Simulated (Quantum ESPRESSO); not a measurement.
The system is InTe.

```
CELL_PARAMETERS angstrom
3.88236 0.00000 0.00000
0.00000 3.88236 0.00000
0.00000 0.00000 3.88236
ATOMIC_POSITIONS crystal
Te 0.50000 0.50000 0.50000
In 0.00000 0.00000 0.00000
```

The cell comes from a database or a generator and needn't be the stable form of this composition.

```yaml
Program: Quantum ESPRESSO 7.5
Task: single point
Functional: PBE
Potentials_or_basis: SSSP 1.3 efficiency PBE
Cutoff: 748 eV
Density_cutoff: 5987 eV
k_mesh: 7 × 7 × 7
Occupations: fermi-dirac, width 0.05 eV
Spin: no spin polarisation
```

On this cell: pressure 0.0 GPa; band gap on the k mesh none (metal or under the smearing width).

The same run follows on a disturbed copy (atoms moved at random, drawn with an rms of 0.05 Å):

```xyz
2
Lattice="3.8824 0.0000 0.0000 0.0000 3.8824 0.0000 0.0000 0.0000 3.8824" Properties=species:S:1:pos:R:3 pbc="T T T"
Te    1.9512    1.9577    1.9337
In    0.0053    0.0385    0.0294
```

What changes?

The energy (extrapolated to zero smearing) moves by -0.0 meV/atom; pressure 0.0 GPa; band gap on the k mesh none (metal or under the smearing width).

Run times: of two timed runs behind this (PBE single point; inputs of 2 atoms), the shorter took 23 s of wall time and the longer 1.8 min, on one thread of Arm Neoverse V1. Launch command of the longer: `OMP_NUM_THREADS=1 pw.x -in pw.in > pw.out`. The hosts were shared with other jobs.
